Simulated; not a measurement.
Runs of the program on I. The structure is orthorhombic, space group Cmce (No. 64). The conventional cell has a = 7.270 Å, b = 4.790 Å, c = 9.793 Å, α = 90.00°, β = 90.00°, γ = 90.00°. I (site symmetry m) is surrounded by 1 I at 2.68 Å.

| task | level | cell | smearing | gap on the mesh (eV) | pressure (GPa) | relaxed volume (Å³/atom) | largest force (eV/Å) |
| --- | --- | --- | --- | --- | --- | --- | --- |
| relaxation of cell and atoms | BLYP+D4 | relaxed | fermi-dirac 0.05 eV | 0.87 | 0.0 | 40.38 | - |
| relaxation of cell and atoms | RPBE+D4 | relaxed | fermi-dirac 0.05 eV | 0.85 | 0.0 | 37.53 | 0.01 |
| single point | PBE | as given | gaussian 0.03 eV | 1.33 | 1.8 | - | 0.86 |
| relaxation of cell and atoms | revPBE+D3(BJ) | relaxed | fermi-dirac 0.05 eV | 0.90 | 0.0 | (b) | - |
| relaxation of cell and atoms | BLYP+D3(BJ) | relaxed | fermi-dirac 0.05 eV | (a) | 0.0 | 39.34 | - |
| relaxation of cell and atoms | revPBE+D4 | relaxed | fermi-dirac 0.05 eV | 0.90 | 0.0 | 38.61 | - |
| single point | PBE | as given | gaussian 0.029 eV | 1.33 | 1.8 | - | 0.86 |
| relaxation of cell and atoms | RPBE+D3(BJ) | relaxed | fermi-dirac 0.05 eV | - | 0.0 | 26.72 | - |

Alike in all rows: potentials or basis built-in PAW; no spin polarisation; k mesh 7 × 7 × 3; cutoff (eV) 420.

Question: Fill in the values left out.

Answer: (a) 0.83; (b) 38.44.

Caveats: odd divisions of the mesh miss points on the zone boundary, where band edges often lie, so the gap on the mesh can be too wide (some runs); spin-orbit coupling is left out, which moves the levels of the heavy elements (some runs); the plane-wave basis is chosen anew once the cell has moved, so the energies of steps on either side of that aren't comparable (some runs); the PAW data sets come from PBE, with cores solved anew for the run's functional, which leaves a small shift of forces and pressure (some runs); the volume moved by -12 % from the deposited cell, more than functionals usually miss (some runs); the volume moved by over 15 % (some runs); the volume moved by -37 % from the deposited cell, more than functionals usually miss (some runs).

A k mesh can miss the band edges, and the runs leave out spin-orbit coupling on I.

Wall time of the runs with 4 atoms in the input: PBE single point (2 runs), 2.8 s each; revPBE+D4 cell relaxation, 17 s; BLYP+D4 cell relaxation, 20 s; RPBE+D4 cell relaxation, 23 s; revPBE+D3(BJ) cell relaxation, 24 s; BLYP+D3(BJ) cell relaxation, 25 s; RPBE+D3(BJ) cell relaxation, 37 s. They ran on 2 threads of Intel Xeon 6975P-C (Granite Rapids). Launch command: `dft run input.yaml --threads 2 --pin off --max-ram 5632MiB --backend cpu --events-out ev --progress --plain --runs-dir out`. The times give a sense of scale, and aren't a controlled comparison. The hosts were shared with other jobs. The program was a development build.
